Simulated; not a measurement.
# Nb3In (Cmmm): a series of runs

The runs below take Nb3In through single point, with PBEsol.

All numbers are computed with an electronic-structure code; they aren't measurements. Logs are shortened: lines on timing, memory, paths and dates and some standing lists are left out, and cuts for length are marked.

## Step 1: Starting point

It takes space group Cmmm (No. 65, orthorhombic). The conventional cell has a = 3.475 Å, b = 4.650 Å, c = 9.453 Å, α = 90.00°, β = 90.00°, γ = 90.00°. In (site symmetry mmm) is surrounded by 4 In at 2.90 Å and 4 Nb at 2.98 Å. Around Nb (site symmetry mm2) lie 8 Nb at 2.88 to 3.27 Å and 2 In at 2.98 Å. Nb (site symmetry mmm) is surrounded by 12 Nb at 2.88 to 3.27 Å.

The cell comes from a database or a generator and needn't be the stable form of this composition.

## Step 2: Single point, PBEsol, 17.95 Å³/atom (volume scaled by 0.94)

input.yaml

```yaml
crystal:
  lattice:
    - [1.7021565546, -2.277639423, 0.0]
    - [1.7021565546, 2.277639423, 0.0]
    - [0.0, 0.0, 9.2598949771]
  atoms:
    - { symbol: In, position: [0.0, 0.0, 0.0] }
    - { symbol: Nb, position: [0.5, 0.5, 0.25668434] }
    - { symbol: Nb, position: [0.0, 0.0, 0.5] }
    - { symbol: Nb, position: [0.5, 0.5, 0.74331566] }
kpoints:
  mp_grid: { grid: [10, 10, 3] }
scf:
  occupations: { method: fermi_dirac, width: 0.05 }
hamiltonian:
  xc: pbesol
  pseudopotentials: { kind: all_electron, lapw: { basis_error: 0.001 } }
output:
  forces: true
  stress: true
  eigenvalues: true
```

Potentials or basis: all-electron LAPW, scalar-relativistic.

Run with:

```sh
$ dft run input.yaml --threads 2 --pin off --max-ram 8192MiB --backend cpu --events-out ev --progress --plain --runs-dir out
```

Log:

```text
Warning: RAYON_NUM_THREADS=2 ignored (pool sized by the plan → 2); use --threads N
LAPW: plane waves up to 8.089 Å⁻¹, error target 1.0e-3 eV per atom; small_component_spin mean_spin; Nb in spheres of 1.412 Å, 29 of its electrons in bands, Dirac shells []; In in spheres of 1.422 Å, 21 of its electrons in bands, Dirac shells [] (how accurate: hamiltonian.pseudopotentials.lapw.basis_error, Limitations)
Engine: dft, aarch64-unknown-linux-gnu
Pseudopotentials: kind: all_electron
Pseudopotential: In, LAPW, valence charge 21, lapw/all_electron/scalar/gaussian/In, Koelling and Harmon's equation, gaussian nucleus
Pseudopotential: Nb, LAPW, valence charge 29, lapw/all_electron/scalar/gaussian/Nb, Koelling and Harmon's equation, gaussian nucleus
Functional definition: PBEsol
  exchange = pbesol_x
  correlation = pbesol_c
Crystal: 4 atoms, lattice volume = 71.799 Å³
Basis set: ecut = 249.2842396530233 eV, 643 PW (Γ), exchange–correlation at level 2
Bands: 65, of which v1, the nominal top of the filled ones, is band 54 counted from 1 (53 counted from 0)
Symmetry: 8 space group operations
Space group: Cmmm (ITA 65), of the structure as read, at distance tolerance 4.2e-5 Å
k-points: 62 of 300
Non-local potential: In, projectors of the file, none
Non-local potential: Nb, projectors of the file, none
Initial density: superposition of atomic densities (chi_scale 0.1, normalization cell, long waves kept (reshape's long-wave potential 0.56 eV rms))
Initial wavefunctions: plane waves of lowest kinetic energy (no species holds an atomic orbital)
Functional: x = pbesol(κ = 0.804, μ = 0.12345679012345678), c = pbesol(β = 0.046)
iter 1 solved again at ethr=4.98e-3 eV; its pass at ethr=1.00e-1 eV (dr2=5.38e0 eV) is discarded
SCF iter   1: F=—  HF=-471642.091626 eV  |F-HF|=—  |Δ(HF+E_count)|=         —  Δρ=4.52e-2  dr2=5.39e0  ethr=4.98e-3  ⟨swp⟩=2.0  Hψ=25049  notcnv=0
preconditioner: auto → Kerker (q_TF=auto, 2.920 Å⁻¹)  [metal: Δε(μ)=0.011 eV  Ē_g=10.035 eV  σ=0.050 eV  W_gap=0.05  n_scr=34 (ndim 8)  ℏωp=23.2 eV  f_vac=0.000  D(μ)=3.52/eV (n_scr^D=34)]
SCF iter   2: F=—  HF=-471640.576411 eV  |F-HF|=—  |Δ(HF+E_count)|=    1.52e0  Δρ=2.38e-2  dr2=2.65e0  ethr=4.98e-3  ⟨swp⟩=2.0  Hψ=11253  notcnv=0
SCF iter   3: F=—  HF=-471640.377269 eV  |F-HF|=—  |Δ(HF+E_count)|=   1.99e-1  Δρ=1.70e-2  dr2=2.36e0  ethr=2.45e-3  ⟨swp⟩=2.0  Hψ=11912  notcnv=0
SCF iter   4: F=—  HF=-471640.236556 eV  |F-HF|=—  |Δ(HF+E_count)|=   1.41e-1  Δρ=9.29e-3  dr2=3.78e-1  ethr=2.18e-3  ⟨swp⟩=2.0  Hψ=11100  notcnv=0
SCF iter   5: F=—  HF=-471640.173726 eV  |F-HF|=—  |Δ(HF+E_count)|=         —  Δρ=3.01e-3  dr2=6.16e-2  ethr=3.50e-4  ⟨swp⟩=2.0  Hψ=12637  notcnv=0
the basis was enlarged: its passes take 1.2 MiB over the memory plan, 2 of 2 planned eigensolver slots
iter 6 solved again at ethr=3.53e-6 eV; its pass at ethr=5.70e-5 eV (dr2=3.81e-3 eV) is discarded
SCF iter   6: F=—  HF=-471640.170130 eV  |F-HF|=—  |Δ(HF+E_count)|=   3.60e-3  Δρ=1.29e-3  dr2=3.81e-3  ethr=3.53e-6  ⟨swp⟩=2.0  Hψ=20237  notcnv=0
SCF iter   7: F=—  HF=-471640.167933 eV  |F-HF|=—  |Δ(HF+E_count)|=   2.20e-3  Δρ=6.29e-4  dr2=9.62e-4  ethr=3.53e-6  ⟨swp⟩=2.0  Hψ=12009  notcnv=0
SCF iter   8: F=—  HF=-471640.167860 eV  |F-HF|=—  |Δ(HF+E_count)|=   7.36e-5  Δρ=2.93e-4  dr2=1.42e-4  ethr=8.91e-7  ⟨swp⟩=2.0  Hψ=12008  notcnv=0
SCF iter   9: F=—  HF=-471640.167841 eV  |F-HF|=—  |Δ(HF+E_count)|=   1.88e-5  Δρ=5.06e-5  dr2=3.35e-6  ethr=1.31e-7  ⟨swp⟩=2.0  Hψ=12008  notcnv=0
SCF iter  10: F=—  HF=-471640.167840 eV  |F-HF|=—  |Δ(HF+E_count)|=   9.69e-7  Δρ=3.17e-5  dr2=3.95e-6  ethr=3.10e-9  ⟨swp⟩=2.0  Hψ=12016  notcnv=0
SCF iter  11: F=—  HF=-471640.167840 eV  |F-HF|=—  |Δ(HF+E_count)|=   3.77e-7  Δρ=1.17e-5  dr2=4.25e-7  ethr=3.10e-9  ⟨swp⟩=2.0  Hψ=12008  notcnv=0
SCF iter  12: F=-471640.167839 eV  HF=-471640.167840 eV  |F-HF|=5.30e-9  |Δ(HF+E_count)|=   1.53e-8  Δρ=1.92e-6  dr2=3.48e-9  ethr=3.93e-10  ⟨swp⟩=2.0  Hψ=12008  notcnv=0
SCF 1 converged in 12 iterations: F = -471640.167839 eV  dr2 = 3.48e-9
SCF converged after 12 iterations
Free energy (F): -471640.167839 eV
Harris-Foulkes:  -471640.167840 eV  (|F-HF|=5.30e-9)
Internal energy: -471640.136720 eV  (E = F + TS)
E sigma→0 (E₀):  -471640.152280 eV
Entropy (-TS):   -0.031119 eV (-7.780 meV/atom)
Fermi energy:    20.263842 eV
--- Per-component energies (eV) ---
  E_band       = -11471.682561
  E_kinetic    = 490321.352574
  E_xc         = -13830.019396
  E_electrostatic = -948131.469899  (all electrons and nuclei)
  E_smearing   = -0.031119  (= −TS)
  E_closure    = 0.000000  (closes the sum)
  E_atoms      = -471604.608356  (free atoms, spherical and without spin; not in F)
  Σ components = -471640.167839   (vs F -471640.167839, Δ=0.00e0)
  Basis errors (estimates in eV, not in F): energy 1.6e-4 per atom: plane waves 1.2e-4 (6.3e-5 summed), levels above the bands 1.4e-56, relativity 1.4e-8, radial functions 3.8e-5, core shells 1.8e-7; eigenvalues (radial functions only) 1.3e-6; not estimated: angular momenta, meshes, grids; target (lapw.basis_error) 1.0e-3; muffin-tin radii Nb 1.412 Å, In 1.422 Å
--- Forces (eV/Å), atoms counted from 1 ---
  atom   1  In     0.00000000    -0.00000000     0.00000000
  atom   2  Nb     0.00000000    -0.00000000     0.04817392
  atom   3  Nb     0.00000000     0.00000000     0.00000000
  atom   4  Nb    -0.00000000     0.00000000    -0.04817392
  max |Σ_I F_I| component: 7.40e-31 eV/Å
--- Stress (GPa, compression-positive) ---
        4.075589      -0.000000      -0.000000
       -0.000000       4.643940      -0.000000
       -0.000000      -0.000000       3.256057
  P = ⅓ Tr σ = 3.9919 GPa (39.919 kbar)
--- Band table (eV; the first three rows and the last of 62) ---
  k-point 0: bands = ["-322.1328", "-322.1328", "-322.1130", "-322.1130", "-322.1103", "-322.1103", "-321.8505", "-321.8326", "-321.8238", "-171.9905", "-171.9905", "-171.9805", "-171.9805", "-171.9783", "-171.9783", "-171.9722", "-171.9722", "-171.9504", "-171.9504", "-171.7096", "-171.7054", "-171.6930", "-171.6840", "-171.6734", "-95.0517", "-53.5895", "-53.5751", "-53.5242", "-34.1621", "-34.1264", "-33.8220", "-10.7530", "-10.3854", "-9.8678", "-9.7677", "-9.6502", "-9.5330", "-9.5305", "-9.4219", "-9.2936", "5.0034", "5.2896", "5.8496", "5.9073", "6.0154", "10.4686", "15.1217", "15.4092", "16.6018", "18.2619", "18.6256", "18.9301", "19.9530", "20.7935", "20.9029", "21.5697", "22.3991", "23.1099", "23.2908", "23.3308", "23.3922", "23.8450", "24.1235", "25.3846", "26.9675"]
  k-point 1: bands = ["-322.1328", "-322.1328", "-322.1130", "-322.1130", "-322.1103", "-322.1103", "-321.8505", "-321.8326", "-321.8238", "-171.9905", "-171.9905", "-171.9805", "-171.9805", "-171.9783", "-171.9783", "-171.9722", "-171.9722", "-171.9504", "-171.9504", "-171.7096", "-171.7054", "-171.6930", "-171.6840", "-171.6734", "-95.0517", "-53.5895", "-53.5751", "-53.5242", "-34.1620", "-34.1266", "-33.8220", "-10.7566", "-10.3794", "-9.8683", "-9.7670", "-9.6527", "-9.5330", "-9.5306", "-9.4221", "-9.2936", "5.0034", "5.2896", "5.8496", "5.9073", "6.0154", "10.4989", "14.4516", "16.1838", "16.7511", "18.2560", "18.4723", "18.9430", "19.9454", "20.7869", "20.8165", "21.2101", "22.6415", "23.0649", "23.3423", "23.3758", "23.4037", "23.8870", "24.0700", "25.1055", "27.3712"]
  k-point 2: bands = ["-322.1328", "-322.1328", "-322.1130", "-322.1130", "-322.1103", "-322.1103", "-321.8505", "-321.8326", "-321.8238", "-171.9905", "-171.9905", "-171.9805", "-171.9805", "-171.9783", "-171.9783", "-171.9722", "-171.9722", "-171.9504", "-171.9504", "-171.7096", "-171.7054", "-171.6930", "-171.6840", "-171.6734", "-95.0514", "-53.5912", "-53.5771", "-53.5239", "-34.1473", "-34.1145", "-33.8132", "-10.7237", "-10.3927", "-9.9071", "-9.8716", "-9.6128", "-9.5867", "-9.5730", "-9.4748", "-9.3342", "5.0415", "5.3422", "5.8206", "5.8968", "5.9909", "10.6694", "15.3857", "15.6559", "16.8674", "18.3784", "18.6955", "19.0400", "20.0056", "20.5932", "20.8907", "21.0657", "22.4543", "22.7791", "22.8851", "23.2959", "23.5362", "23.8835", "24.3587", "25.8739", "27.0746"]
  k-point 61: bands = ["-322.1328", "-322.1328", "-322.1130", "-322.1130", "-322.1103", "-322.1103", "-321.8505", "-321.8326", "-321.8238", "-171.9905", "-171.9905", "-171.9805", "-171.9805", "-171.9783", "-171.9783", "-171.9722", "-171.9722", "-171.9504", "-171.9504", "-171.7096", "-171.7054", "-171.6930", "-171.6840", "-171.6733", "-95.0469", "-53.6224", "-53.6133", "-53.5182", "-33.9161", "-33.9010", "-33.6161", "-10.7900", "-10.6862", "-10.4455", "-10.3484", "-10.3351", "-10.3126", "-10.1425", "-9.9369", "-9.6150", "5.1084", "5.4326", "5.5854", "5.9819", "6.3590", "16.2526", "16.3460", "16.7039", "16.8109", "17.7242", "18.4585", "19.1054", "19.5947", "20.3979", "22.2020", "22.4103", "22.6586", "22.8168", "24.0798", "24.4747", "25.9955", "26.0671", "26.2759", "26.7071", "27.3963"]
```

It took 45 s on 2 threads of Arm Neoverse V1, shared host; peak memory 0.77 GiB.

What came out:

| Property | Result |
| --- | --- |
| Free energy | -471640.1678 eV |
| Pressure | 4.0 GPa |
| Largest force | 0.048 eV/Å |
| Band gap on the k mesh | none (metal or under the smearing width) |

## Step 3: Single point, PBEsol, 18.33 Å³/atom (volume scaled by 0.96)

input.yaml: that of step 2 with these lines changed.

```diff
@@ -2,5 +2,5 @@
   lattice:
-    - [1.7021565546, -2.277639423, 0.0]
-    - [1.7021565546, 2.277639423, 0.0]
-    - [0.0, 0.0, 9.2598949771]
+    - [1.7141439675, -2.2936796657, 0.0]
+    - [1.7141439675, 2.2936796657, 0.0]
+    - [0.0, 0.0, 9.3251076537]
   atoms:
```

Potentials or basis: all-electron LAPW, scalar-relativistic.

Run with:

```sh
$ dft run input.yaml --threads 2 --pin off --max-ram 8192MiB --backend cpu --events-out ev --progress --plain --runs-dir out
```

Wall time 45 s (2 threads of Arm Neoverse V1, shared host); peak memory 0.77 GiB.

The run converged. Its results:

| Item | Value |
| --- | --- |
| Free energy | -471640.1887 eV |
| Pressure | 0.4 GPa |
| Largest force | 0.102 eV/Å |
| Band gap on the k mesh | none (metal or under the smearing width) |

## Step 4: Single point, PBEsol, 18.71 Å³/atom (volume scaled by 0.98)

input.yaml: that of step 3 with these lines changed.

```diff
@@ -2,5 +2,5 @@
   lattice:
-    - [1.7141439675, -2.2936796657, 0.0]
-    - [1.7141439675, 2.2936796657, 0.0]
-    - [0.0, 0.0, 9.3251076537]
+    - [1.7259660236, -2.309498646, 0.0]
+    - [1.7259660236, 2.309498646, 0.0]
+    - [0.0, 0.0, 9.3894207732]
   atoms:
```

Run with:

```sh
$ dft run input.yaml --threads 2 --pin off --max-ram 8192MiB --backend cpu --events-out ev --progress --plain --runs-dir out
```

It took 45 s on 2 threads of Arm Neoverse V1, shared host; peak memory 0.77 GiB.

The run converged. Its results:

```yaml
Free_energy: -471640.1773 eV
Pressure: -2.8 GPa
Largest_force: 0.154 eV/Å
Band_gap_on_the_k_mesh: none (metal or under the smearing width)
```

## Step 5: Single point, PBEsol, 19.10 Å³/atom

input.yaml: that of step 4 with these lines changed.

```diff
@@ -2,5 +2,5 @@
   lattice:
-    - [1.7259660236, -2.309498646, 0.0]
-    - [1.7259660236, 2.309498646, 0.0]
-    - [0.0, 0.0, 9.3894207732]
+    - [1.73762831, -2.32510384, 0.0]
+    - [1.73762831, 2.32510384, 0.0]
+    - [0.0, 0.0, 9.45286473]
   atoms:
```

Run with:

```sh
$ dft run input.yaml --threads 2 --pin off --max-ram 8192MiB --backend cpu --events-out ev --progress --plain --runs-dir out
```

Wall time 45 s (2 threads of Arm Neoverse V1, shared host); peak memory 0.77 GiB.

The run converged. Its results:

```yaml
Free_energy: -471640.1368 eV
Pressure: -5.7 GPa
Largest_force: 0.205 eV/Å
Band_gap_on_the_k_mesh: none (metal or under the smearing width)
```

## Step 6: Single point, PBEsol, 19.48 Å³/atom (volume scaled by 1.02)

input.yaml: that of step 5 with these lines changed.

```diff
@@ -2,5 +2,5 @@
   lattice:
-    - [1.73762831, -2.32510384, 0.0]
-    - [1.73762831, 2.32510384, 0.0]
-    - [0.0, 0.0, 9.45286473]
+    - [1.7491361176, -2.3405023274, 0.0]
+    - [1.7491361176, 2.3405023274, 0.0]
+    - [0.0, 0.0, 9.5154683076]
   atoms:
```

Potentials or basis: all-electron LAPW, scalar-relativistic.

Run with:

```sh
$ dft run input.yaml --threads 2 --pin off --max-ram 8192MiB --backend cpu --events-out ev --progress --plain --runs-dir out
```

Wall time 46 s (2 threads of Arm Neoverse V1, shared host); peak memory 0.77 GiB.

The run converged. Its results:

```yaml
Free_energy: -471640.0702 eV
Pressure: -8.3 GPa
Largest_force: 0.254 eV/Å
Band_gap_on_the_k_mesh: none (metal or under the smearing width)
```

## Step 7: Single point, PBEsol, 19.86 Å³/atom (volume scaled by 1.04)

input.yaml: that of step 6 with these lines changed.

```diff
@@ -2,5 +2,5 @@
   lattice:
-    - [1.7491361176, -2.3405023274, 0.0]
-    - [1.7491361176, 2.3405023274, 0.0]
-    - [0.0, 0.0, 9.5154683076]
+    - [1.7604944626, -2.3557008204, 0.0]
+    - [1.7604944626, 2.3557008204, 0.0]
+    - [0.0, 0.0, 9.5772587942]
   atoms:
```

Run with:

```sh
$ dft run input.yaml --threads 2 --pin off --max-ram 8192MiB --backend cpu --events-out ev --progress --plain --runs-dir out
```

It took 45 s on 2 threads of Arm Neoverse V1, shared host; peak memory 0.77 GiB.

The run converged. Its results:

```
Free energy            : -471639.9801 eV
Pressure               : -10.6 GPa
Largest force          : 0.302 eV/Å
Band gap on the k mesh : none (metal or under the smearing width)
```

## Step 8: Single point, PBEsol, 20.24 Å³/atom (volume scaled by 1.06)

input.yaml: that of step 7 with these lines changed.

```diff
@@ -2,5 +2,5 @@
   lattice:
-    - [1.7604944626, -2.3557008204, 0.0]
-    - [1.7604944626, 2.3557008204, 0.0]
-    - [0.0, 0.0, 9.5772587942]
+    - [1.7717081055, -2.3707056887, 0.0]
+    - [1.7717081055, 2.3707056887, 0.0]
+    - [0.0, 0.0, 9.6382620873]
   atoms:
```

Run with:

```sh
$ dft run input.yaml --threads 2 --pin off --max-ram 8192MiB --backend cpu --events-out ev --progress --plain --runs-dir out
```

It took 45 s on 2 threads of Arm Neoverse V1, shared host; peak memory 0.77 GiB.

It converged, with:

| Item | Value |
| --- | --- |
| Free energy | -471639.8689 eV |
| Pressure | -12.7 GPa |
| Largest force | 0.348 eV/Å |
| Band gap on the k mesh | none (metal or under the smearing width) |
